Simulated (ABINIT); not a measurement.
The system is TiS.

```
Ti S
1.0
     3.26717    0.00000    0.00000
    -1.63359    2.82945    0.00000
     0.00000    0.00000    3.21706
Ti S
1 1
Direct
  0.66667 0.33333 0.00000
  0.00000 0.00000 0.50000
```

The cell comes from a database or a generator and needn't be the stable form of this composition.

- Program: ABINIT 10.8.3 (patched build)
- Task: single point
- Functional: PBE
- Potentials or basis: JTH PAW PBE v2.0
- Cutoff: 544 eV
- k mesh: 9 × 9 × 8
- Occupations: fermi-dirac, width 0.05 eV
- Spin: no spin polarisation

On this cell: pressure 0.3 GPa; largest force under 0.003 eV/Å; band gap on the k mesh none (metal or under the smearing width).

The same run follows on a disturbed copy (atoms moved at random, drawn with an rms of 0.05 Å):

```
Ti S
1.0
     3.26717    0.00000    0.00000
    -1.63359    2.82945    0.00000
     0.00000    0.00000    3.21706
Ti S
1 1
Direct
  0.66469 0.32228 0.99974
  0.99691 0.99249 0.49199
```

Problem. What does the disturbed cell give?

Solution. The energy (extrapolated to zero smearing) moves by +1.6 meV/atom; pressure 0.4 GPa; largest force 0.222 eV/Å; band gap on the k mesh none (metal or under the smearing width).

Forces in eV/Å, atoms in the order of the input:
```
Ti  -0.092  0.095 -0.178
S    0.092 -0.095  0.178
```

Stress tensor (GPa, compression positive):
```
 0.66 -0.23  0.05
-0.23  0.19 -0.05
 0.05 -0.05  0.30
```

Time and hardware: of two timed runs behind this (PBE single point; inputs of 2 atoms), the shorter needed 29 s of wall time and the longer 2.5 min, on one thread of Intel Xeon Platinum 8259CL (Skylake/Cascade Lake). Launch command: `abinit run.abi > log 2>&1`. The hosts were shared, so the times are rough.
